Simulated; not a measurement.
## HgO: where the heat goes in a short trajectory

Method: DFT PBE+D3(BJ), scalar-relativistic, plane waves, PAW. Cutoff 420 eV, shifted (0.5, 0.5, 0.5 steps) 2×2×2 k-points, Fermi–Dirac smearing of 0.05 eV. The mesh is coarse. Spin–orbit coupling is left out, which can shift energies with elements as heavy as these. No spin polarisation.

16 atoms start on the lattice sites below (V = 240.2 Å³, 1.00 times the source cell's; static pressure -3.66 GPa, largest force component 0.00 eV/Å) with velocities drawn for 200 K; Langevin thermostat aiming at the same temperature, fixed cell, 46 steps of 4 fs.

```xyz
16
Lattice="-4.9338 4.9338 0.0000 -4.9338 0.0000 4.9338 0.0000 4.9338 4.9338" Properties=species:S:1:pos:R:3 pbc="T T T"
Hg    0.0000    0.0000    0.0000
Hg   -2.4669    2.4669    0.0000
Hg   -2.4669    0.0000    2.4669
Hg    0.0000    2.4669    2.4669
Hg   -4.9338    2.4669    2.4669
Hg   -2.4669    4.9338    2.4669
Hg   -2.4669    2.4669    4.9338
Hg   -4.9338    4.9338    4.9338
O    -7.4006    7.4006    7.4006
O    -4.9338    4.9338    7.4006
O    -4.9338    7.4006    4.9338
O    -7.4006    4.9338    4.9338
O    -2.4669    4.9338    4.9338
O    -4.9338    2.4669    4.9338
O    -4.9338    4.9338    2.4669
O    -2.4669    2.4669    2.4669
```

| t (fs) | T (K) | kinetic energy (meV/atom) | potential energy over the first frame (meV/atom) | P with the kinetic part (GPa) |
| --- | --- | --- | --- | --- |
| 0.0 | 188 | 24.2 | 0.0 | -3.49 |
| 12.0 | 193 | 25.0 | 1.8 | -3.31 |
| 24.0 | 206 | 26.7 | 3.3 | -2.96 |
| 36.0 | 179 | 23.2 | 2.1 | -2.56 |
| 48.0 | 198 | 25.7 | -2.8 | -2.15 |
| 60.0 | 181 | 23.3 | -9.3 | -1.64 |
| 72.0 | 249 | 32.1 | -13.8 | -0.73 |
| 84.0 | 268 | 34.7 | -18.3 | 0.09 |
| 96.0 | 162 | 20.9 | -22.5 | 0.36 |
| 108.0 | 194 | 25.0 | -30.4 | 0.33 |
| 120.0 | 204 | 26.4 | -34.1 | 0.31 |
| 132.0 | 245 | 31.7 | -35.8 | 0.58 |
| 144.0 | 260 | 33.6 | -39.2 | 0.75 |
| 156.0 | 205 | 26.5 | -39.0 | 1.10 |
| 168.0 | 251 | 32.4 | -44.2 | 1.81 |
| 180.0 | 216 | 27.9 | -45.2 | 2.58 |

T counts 3N degrees of freedom. Means over every step of the second half, not only the rows shown: T = 216 K, kinetic energy 28.0 meV/atom, potential energy -36.2 meV/atom, P = 0.98 GPa.

**Question.** Does the potential energy follow equipartition for harmonic vibrations?

**Answer.** In a harmonic crystal each vibration holds as much potential as kinetic energy on average; T is counted on all 3N degrees of freedom here, and the thermostat also drives the centre of mass, which has no potential energy, so the share is (N − 1)/N of the kinetic energy, 26.2 meV/atom. The run has -36.2, a ratio of -1.38. The deficit can mean that slow modes haven't yet taken up their share, that the thermostat is still feeding kinetic energy, or that the atoms found a lower arrangement than the start. The time step adds a little: a Verlet scheme lowers a mode's mean kinetic energy against its potential energy by the factor 1 − (ωΔt)²/4. So short a run gives a rough mean. Electronic entropy is part of the potential energy at this smearing.

**Question.** Split the rise of pressure into the kinetic part and the rest. Can a thermal Grüneisen parameter be estimated?

**Answer.** The program counts the kinetic part as N k_B T/V = 0.20 GPa. The pressure lies 4.64 GPa over the static one in all, so the forces add 4.44 GPa. The potential energy lies far under its harmonic share, so slow or unstable modes may dominate and no γ is drawn.

Cost: 1 run of about 7.6 core-minutes (earlier runs that led there not counted), on AMD EPYC 7R43 (Zen 3) (shared hosts).